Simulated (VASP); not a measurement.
# ZnCdSe2 (P-4m2) in VASP: settings compared, part 2 of 2

VASP 6.6.1. Earlier steps stand in the parts before.

### 5 Single point, HSE(alpha, omega)

POSCAR

```
ZnCdSe2
1.0
    4.1504522600      0.0000000000      0.0000000000
    0.0000000000      4.1504522600      0.0000000000
    0.0000000000      0.0000000000      5.9619723100
Cd Se Zn
1 2 1
Direct
    0.0000000000      0.0000000000      0.0000000000
    0.5000000000      0.0000000000      0.2739225900
    0.0000000000      0.5000000000      0.7260774100
    0.5000000000      0.5000000000      0.5000000000
```

INCAR.step1

```
PREC = Accurate ; ENCUT = 520
EDIFF = 1E-5 ; ISMEAR = -1
SIGMA = 0.05 ; LREAL = F
LASPH = T ; NELM = 100
ALGO = Normal ; ISIF = 2
LWAVE = T ; LCHARG = F
NBANDS = 26 ; GGA = PE
```

INCAR.step2

```
PREC = Accurate ; ENCUT = 520
EDIFF = 1E-6 ; ISMEAR = -1
SIGMA = 0.05 ; LREAL = F
LASPH = T ; NELM = 100
ALGO = Normal ; ISIF = 2
LWAVE = F ; LCHARG = F
GGA = PE ; LHFCALC = T
HFSCREEN = 0.2 ; AEXX = 0.3
PRECFOCK = Fast ; NBANDS = 26
ISTART = 1
```

KPOINTS

```
Automatic mesh
0
Gamma
  4 4 3
```

Command:

```sh
cat potpaw_PBE.64/Cd/POTCAR potpaw_PBE.64/Se/POTCAR potpaw_PBE.64/Zn/POTCAR > POTCAR
cp INCAR.step1 INCAR
mpirun -np 1 vasp_std > vasp.out
cp INCAR.step2 INCAR
mpirun -np 1 vasp_std > vasp.out
```

Hardware: 1 thread of Intel Xeon 6975P-C (Granite Rapids), shared host.

It converged, with:

```
Free energy            : -14.8369 eV
Pressure               : 0.5 GPa
Largest force          : 0.088 eV/Å
Band gap on the k mesh : 2.04 eV, direct
```

Forces in eV/Å, atoms in the order of the input:
```
Cd   0.000  0.000  0.000
Se   0.000  0.000 -0.088
Se   0.000  0.000  0.088
Zn   0.000  0.000  0.000
```

Stress tensor (GPa, compression positive):
```
0.61 0.00 0.00
0.00 0.61 0.00
0.00 0.00 0.27
```

Levels at points of the mesh, in eV from the valence-band top:
| k point | band 15 | band 16 | band 17 | band 18 | band 19 | band 20 | band 21 | band 22 |
| --- | --- | --- | --- | --- | --- | --- | --- | --- |
| (0.00, 0.00, 0.00) | -2.18 | -0.16 | 0.00 | 0.00 | 2.04 | 4.22 | 4.84 | 7.22 |
| (0.50, 0.00, 0.00) | -2.66 | -2.26 | -1.16 | -0.66 | 4.96 | 5.54 | 6.93 | 6.98 |
| (0.50, 0.50, 0.00) | -2.29 | -2.14 | -2.14 | -2.02 | 4.07 | 4.07 | 4.50 | 5.09 |

Caveat: the PAW data sets were made with another functional, which shifts forces and pressure a little.

### 6 Single point, HSE(alpha, omega)

POSCAR is that of step 5.

INCAR.step1 is that of step 5.

INCAR.step2, as its differences from that of step 5:

```diff
@@ -7,3 +7,3 @@
 GGA = PE ; LHFCALC = T
-HFSCREEN = 0.2 ; AEXX = 0.3
+HFSCREEN = 0.2 ; AEXX = 0.4
 PRECFOCK = Fast ; NBANDS = 26
```

KPOINTS is that of step 5.

Potentials or basis: VASP PAW PBE potentials, release 64 (Cd, Se, Zn).

Command:

```sh
cat potpaw_PBE.64/Cd/POTCAR potpaw_PBE.64/Se/POTCAR potpaw_PBE.64/Zn/POTCAR > POTCAR
cp INCAR.step1 INCAR
mpirun -np 1 vasp_std > vasp.out
cp INCAR.step2 INCAR
mpirun -np 1 vasp_std > vasp.out
```

OUTCAR:

```text
PREC = Accurate
   ENCUT = 520
   EDIFF = 1E-6
   ISMEAR = -1
   LREAL = F
   LASPH = T
   NELM = 100
   ISIF = 2
   GGA = PE
   LHFCALC = T
   HFSCREEN = 0.2
   AEXX = 0.4
   PRECFOCK = Fast
   ISTART = 1

 ion  position               nearest neighbor table
   1  0.000  0.000  0.000-   2 2.64   3 2.64   3 2.64   2 2.64
   2  0.500  0.000  0.274-   4 2.47   4 2.47   1 2.64   1 2.64
   3  0.000  0.500  0.726-   4 2.47   4 2.47   1 2.64   1 2.64
   4  0.500  0.500  0.500-   2 2.47   3 2.47   2 2.47   3 2.47

  LATTYP: Found a simple tetragonal cell.
 ALAT       =     4.1504522600
 C/A-ratio  =     1.4364632904

  Lattice vectors:

 A1 = (   4.1504522600,   0.0000000000,   0.0000000000)
 A2 = (   0.0000000000,   4.1504522600,   0.0000000000)
 A3 = (   0.0000000000,   0.0000000000,   5.9619723100)

Analysis of symmetry for initial positions (statically):
[... 168 lines left out ...]
  ---------------------------------------------------
  free energy    TOTEN  =       -16.08978062 eV

  energy without entropy =      -16.08978062  energy(sigma->0) =      -16.08978062

 E-fermi :   1.2440     XC(G=0):  -6.5861

 val. band max:        0.1785245166   @ k =   0.0000   0.0000   0.0000
 cond. band min:       2.6744545109   @ k =   0.0000   0.0000   0.0000
 fundamental gap:      2.4959299943
 Fermi energy:         1.2440372496

 k-point     1 :       0.0000    0.0000    0.0000
  band No.  band energies     occupation
      1     -14.4687      2.00000
      2     -13.6019      2.00000
      3      -9.5809      2.00000
      4      -9.5809      2.00000
      5      -9.4834      2.00000
      6      -9.4015      2.00000
[... 337 lines left out ...]
     25      10.0812      0.00000
     26      10.3737      0.00000

------------------------ aborting loop because EDIFF is reached ----------------------------------------

  FORCE on cell =-STRESS in cart. coord.  units (eV):
  Direction    XX          YY          ZZ          XY          YZ          ZX
  --------------------------------------------------------------------------------------
  -------------------------------------------------------------------------------------
  Total        0.1217449      0.1217449     -0.1096261      0.0000000      0.0000000      0.0000000
  in kB        1.8992433      1.8992433     -1.7101882      0.0000000      0.0000000      0.0000000
  external PRESSURE =       0.6960995 kB  Pullay stress =       0.0000000 kB

 VOLUME and BASIS-vectors are now :
 -----------------------------------------------------------------------------
  energy-cutoff  :      520.00
  volume of cell :      102.70
      direct lattice vectors                 reciprocal lattice vectors
     4.150452260  0.000000000  0.000000000     0.240937598  0.000000000  0.000000000
     0.000000000  4.150452260  0.000000000     0.000000000  0.240937598  0.000000000
     0.000000000  0.000000000  5.961972310     0.000000000  0.000000000  0.167729729

 POSITION                                       TOTAL-FORCE (eV/Angst)
 -----------------------------------------------------------------------------------
      0.00000      0.00000      0.00000        -0.000000      0.000000      0.000000
      2.07523      0.00000      1.63312         0.000000     -0.000000     -0.111205
      0.00000      2.07523      4.32885        -0.000000     -0.000000      0.111205
      2.07523      2.07523      2.98099        -0.000000     -0.000000      0.000000
 -----------------------------------------------------------------------------------
    total drift:                               -0.000024      0.000063      0.000040

  FREE ENERGIE OF THE ION-ELECTRON SYSTEM (eV)
  ---------------------------------------------------
  free  energy   TOTEN  =       -16.0897806190 eV

  energy  without entropy=      -16.0897806189  energy(sigma->0) =      -16.08978062
```

OUTCAR.step1:

```text
PREC = Accurate
   ENCUT = 520
   EDIFF = 1E-5
   ISMEAR = -1
   LREAL = F
   LASPH = T
[... 562 lines left out ...]
      0.00000      0.00000      0.00000         0.000000     -0.000000      0.000000
      2.07523      0.00000      1.63312         0.000000     -0.000000     -0.009224
      0.00000      2.07523      4.32885         0.000000     -0.000000      0.009224
      2.07523      2.07523      2.98099         0.000000      0.000000      0.000000
 -----------------------------------------------------------------------------------
    total drift:                                0.000000      0.000000     -0.000000

  FREE ENERGIE OF THE ION-ELECTRON SYSTEM (eV)
  ---------------------------------------------------
  free  energy   TOTEN  =       -11.4150412158 eV

  energy  without entropy=      -11.4150185091  energy(sigma->0) =      -11.41502986
```

OSZICAR.step1:

```text
N       E                     dE             d eps       ncg     rms          rms(c)
DAV:   1     0.257695204164E+03    0.25770E+03   -0.16957E+04   624   0.140E+03
DAV:   2     0.863544629807E+01   -0.24906E+03   -0.23826E+03   656   0.333E+02
DAV:   3    -0.117797052753E+02   -0.20415E+02   -0.20268E+02   762   0.982E+01
DAV:   4    -0.121052811670E+02   -0.32558E+00   -0.32512E+00   682   0.119E+01
DAV:   5    -0.121074448216E+02   -0.21637E-02   -0.21630E-02   800   0.977E-01    0.764E+00
DAV:   6    -0.114428949297E+02    0.66455E+00   -0.12198E+00   848   0.214E+01    0.585E+00
DAV:   7    -0.114152049951E+02    0.27690E-01   -0.65207E-01   692   0.544E+00    0.258E+00
DAV:   8    -0.114143975925E+02    0.80740E-03   -0.46179E-02   650   0.237E+00    0.469E-01
DAV:   9    -0.114145940188E+02   -0.19643E-03   -0.29091E-03   670   0.533E-01    0.161E-01
DAV:  10    -0.114148916576E+02   -0.29764E-03   -0.70612E-04   680   0.241E-01    0.549E-02
DAV:  11    -0.114150364593E+02   -0.14480E-03   -0.23073E-04   654   0.154E-01    0.388E-02
DAV:  12    -0.114150412158E+02   -0.47565E-05   -0.33120E-05   618   0.574E-02
   1 F= -.11415041E+02 E0= -.11415030E+02  d E =-.227067E-04
```

What came out:

| Item | Value |
| --- | --- |
| Free energy | -16.0898 eV |
| Pressure | 0.1 GPa |
| Largest force | 0.111 eV/Å |
| Band gap on the k mesh | 2.50 eV, direct |

Forces in eV/Å, atoms in the order of the input:
```
Cd   0.000  0.000  0.000
Se   0.000  0.000 -0.111
Se   0.000  0.000  0.111
Zn   0.000  0.000  0.000
```

Stress tensor (GPa, compression positive):
```
 0.19  0.00  0.00
 0.00  0.19  0.00
 0.00  0.00 -0.17
```

Caveat: the PAW data sets were made with another functional, which shifts forces and pressure a little.

### 7 Single point, HSE(alpha, omega)

POSCAR is that of step 6.

INCAR.step1 is that of step 6.

INCAR.step2, as its differences from that of step 6:

```diff
@@ -7,3 +7,3 @@
 GGA = PE ; LHFCALC = T
-HFSCREEN = 0.2 ; AEXX = 0.4
+HFSCREEN = 0.2 ; AEXX = 0.5
 PRECFOCK = Fast ; NBANDS = 26
```

KPOINTS is that of step 6.

Command:

```sh
cat potpaw_PBE.64/Cd/POTCAR potpaw_PBE.64/Se/POTCAR potpaw_PBE.64/Zn/POTCAR > POTCAR
cp INCAR.step1 INCAR
mpirun -np 1 vasp_std > vasp.out
cp INCAR.step2 INCAR
mpirun -np 1 vasp_std > vasp.out
```

Hardware: 1 thread of Intel Xeon 6975P-C (Granite Rapids), shared host.

The run converged. Its results:

```yaml
Free_energy: -17.3949 eV
Pressure: -0.3 GPa
Largest_force: 0.134 eV/Å
Band_gap_on_the_k_mesh: 2.96 eV, direct
```

Forces on the atoms (eV/Å):
```
Cd   0.000  0.000  0.000
Se   0.000  0.000 -0.134
Se   0.000  0.000  0.134
Zn   0.000  0.000  0.000
```

Stress tensor (GPa, compression positive):
```
-0.21  0.00  0.00
 0.00 -0.21  0.00
 0.00  0.00 -0.59
```

Levels at points of the mesh, in eV from the valence-band top:
```
           k point  band 14  band 15  band 16  band 17  band 18  band 19  band 20  band 21  band 22  band 23
(0.00, 0.00, 0.00)    -2.27    -2.27    -0.15     0.00     0.00     2.96     4.97     5.72     8.16     8.16
(0.50, 0.00, 0.00)    -4.00    -2.75    -2.34    -1.21    -0.68     5.94     6.55     7.77     7.83     8.96
(0.50, 0.50, 0.00)    -4.55    -2.38    -2.21    -2.21    -2.10     4.81     4.81     5.38     5.95    12.26
```

Caveat: the PAW data sets were made with another functional, which shifts forces and pressure a little.

### 8 Summary

| share of exact exchange | gap on the mesh (eV) | pressure (GPa) | largest force (eV/Å) |
| --- | --- | --- | --- |
| 0.15 | 1.39 | 1.2 | 0.05 |
| 0.2 | 1.60 | 1.0 | 0.06 |
| 0.25 | 1.82 | 0.7 | 0.08 |
| 0.3 | 2.04 | 0.5 | 0.09 |
| 0.4 | 2.50 | 0.1 | 0.11 |
| 0.5 | 2.96 | -0.3 | 0.13 |

Alike in all rows: task single point; level HSE(alpha, omega); potentials or basis VASP PAW PBE potentials, release 64 (Cd, Se, Zn); no spin polarisation; cell as given; k mesh 4 × 4 × 3; cutoff (eV) 520; smearing fermi-dirac 0.05 eV.

On the cell as given the gap runs from 1.39 eV (HSE(alpha, omega)) to 2.96 eV (HSE(alpha, omega)).

Caveats: the PAW data sets were made with another functional, which shifts forces and pressure a little.

Total energies depend on the potentials used, so only differences within one code and one set of settings carry meaning.
